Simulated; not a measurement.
Theory: DFT PBE, scalar-relativistic, plane waves, PAW. All cells share a 420 eV cutoff and Γ-centred k meshes spaced at most about 0.3 Å⁻¹ (2π included). No spin polarisation.

Each guess is relaxed in cell and atoms at zero pressure, on a coarse mesh first where it starts far from rest and then on a converged one. The steps can't lower the symmetry of the start, but it can rise. Energies are static (0 K, no zero-point motion).

This guess for YCl3 isn't its lowest structure:

```cif
data_structure
_symmetry_space_group_name_H-M 'Im-3m'
_symmetry_Int_Tables_number 229
_cell_length_a 6.4422
_cell_length_b 6.4422
_cell_length_c 6.4422
_cell_angle_alpha 90.000
_cell_angle_beta 90.000
_cell_angle_gamma 90.000
_cell_volume 267.37
loop_
_atom_site_label
_atom_site_type_symbol
_atom_site_symmetry_multiplicity
_atom_site_Wyckoff_symbol
_atom_site_fract_x
_atom_site_fract_y
_atom_site_fract_z
_atom_site_occupancy
Y1 Y 2 a 0.00000 0.00000 0.00000 1
Cl1 Cl 6 b 0.50000 0.00000 0.00000 1
```

Question: Where does the relaxation end?

Answer: Im-3m at 33.4 Å³/atom → Im-3m at 25.3 Å³/atom. Conventional cell: a = 5.873 Å. Y is surrounded by 6 Cl at 2.94 Å; Cl has 2 Y at 2.94 Å and 4 Cl at 2.94 Å.

```cif
data_structure
_symmetry_space_group_name_H-M 'Im-3m'
_symmetry_Int_Tables_number 229
_cell_length_a 5.8730
_cell_length_b 5.8730
_cell_length_c 5.8730
_cell_angle_alpha 90.000
_cell_angle_beta 90.000
_cell_angle_gamma 90.000
_cell_volume 202.57
loop_
_atom_site_label
_atom_site_type_symbol
_atom_site_symmetry_multiplicity
_atom_site_Wyckoff_symbol
_atom_site_fract_x
_atom_site_fract_y
_atom_site_fract_z
_atom_site_occupancy
Y1 Y 2 a 0.00000 0.00000 0.00000 1
Cl1 Cl 6 b 0.50000 0.00000 0.00000 1
```

Question: How far does this end lie above the lowest form of YCl3 relaxed in the same way, and what is that form?

Answer: It lies 0.98 eV/atom above the lowest of the 10 forms computed, a structure that the Crystallography Open Database (COD) lists. Space group C2/m (No. 12), monoclinic, a = 6.990 Å, b = 12.085 Å, c = 7.134 Å, β = 108.8°. Y has 6 Cl at 2.66 Å; Cl on a site of symmetry 1 is surrounded by 2 Y at 2.66 Å; around Cl on a site of symmetry m lie 2 Y at 2.66 Å. That form has 35.7 Å³/atom and a gap of 5.00 eV on its mesh; the guess's end has 0.75 eV. Counting Cl atoms around Y (those within 1.25 times the shortest such distance or 1.15 times the sum of covalent radii), the guess's end and the lowest form both have Y 6.

No dispersion correction is applied, so the spacing and binding between layers, chains or molecules are poorly described (C2/m), and this can change margins and order among such cells. Kohn–Sham gaps at this level usually fall short of measured ones. Some structure types and database cells were kept out of the candidates from the start, so a known form may be missing.
